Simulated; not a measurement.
**Mo: compression at zero temperature**

An exercise on one series of results from a longer session: the logs are not shown, and one member is left open.

Method: DFT r2SCAN, scalar-relativistic, plane waves, PAW.

## The system as given

It takes space group Im-3m (No. 229, cubic). The conventional cell has a = 3.168 Å, b = 3.168 Å, c = 3.168 Å, α = 90.00°, β = 90.00°, γ = 90.00°. Mo (site symmetry m-3m) has 8 Mo at 2.74 Å as nearest neighbours.

Structure file:

```
CELL_PARAMETERS angstrom
-1.58381 1.58381 1.58381
1.58381 -1.58381 1.58381
1.58381 1.58381 -1.58381
ATOMIC_POSITIONS crystal
Mo 0.00000 0.00000 0.00000
```

The structure comes from the Materials Project (structure only).

The first run:

(A quick probe on a coarse mesh, which set the mesh and smearing, is not shown.)

The input, input.yaml:

```yaml
crystal:
  lattice:
    - [-1.5838089719, 1.5838089719, 1.5838089719]
    - [1.5838089719, -1.5838089719, 1.5838089719]
    - [1.5838089719, 1.5838089719, -1.5838089719]
  atoms:
    - { symbol: Mo, position: [0.0, 0.0, 0.0] }
basis:
  ecutwfc: 500
kpoints:
  mp_grid: { grid: [18, 18, 18] }
hamiltonian:
  xc: r2scan
scf:
  occupations: { method: gaussian, width: 0.1 }
output:
  forces: true
  stress: true
  eigenvalues: true
relax:
  adjacent_minimum: "off"
  f_tol: 0.005
  max_steps: 80
  cell: { stress_tol: 0.05 }
```

Among the steps run: Full relaxation; -2 GPa; Target pressure 2 GPa; Relaxing at 5 GPa; Relaxing at 10 GPa; 20 GPa; 40 GPa.

One table of the session follows, with a row left open; its other results are not shown here.

Lengths are those of the vectors of the cell that was run:

```
P (GPa)  V (Å³/atom)  a (Å)  b (Å)  c (Å)  ΔH (eV/atom)
     -2        15.75  2.735  2.735  2.735        -0.196
      0        15.63  2.728  2.728  2.728         0.000
      2        15.52  2.722  2.722  2.722         0.194
      5        15.36  2.712  2.712  2.712         0.483
     10            ?      ?      ?      ?             ?
     20        14.66  2.670  2.670  2.670         1.887
     40        13.93  2.625  2.625  2.625         3.669
```

Q: Estimate the row for P (GPa) = 10 from the others.

Worked estimate for «V (Å³/atom)». A straight line through the neighbours (5, 15.36) and (20, 14.66) gives 15.36 + (14.66 − 15.36) × (10 − 5) / (20 − 5) = 15.13; a parabola fitted to 4 rows on both sides gives 15.11.

The run gave: V (Å³/atom): 15.11; a (Å): 2.697; b (Å): 2.697; c (Å): 2.697; ΔH (eV/atom): 0.959. In «V (Å³/atom)» the line misses by +0.02 and the parabola by 0.00.

ΔH is E + PV over the energy at zero pressure; a, b and c are the vectors of the computed cell. 

Caveats from the session: Other structures may take over in this range; these runs cannot find them.

Time and hardware: 8 timed runs behind this took 4 to 53 s of wall time each (median 28 s), on one thread of Intel Xeon at 2.5 GHz (Skylake/Cascade Lake), where recorded. Of these: r2SCAN single point, 4 s; r2SCAN cell relaxation, 53 s. Launch command of the longest: `dft run input.yaml --threads 1 --pin off --max-ram 2560MiB --backend cpu --events-out ev --progress --plain --runs-dir out`. The times give a sense of scale, and aren't a controlled comparison. Some hosts were shared, so the times are rough. The program was a development build.
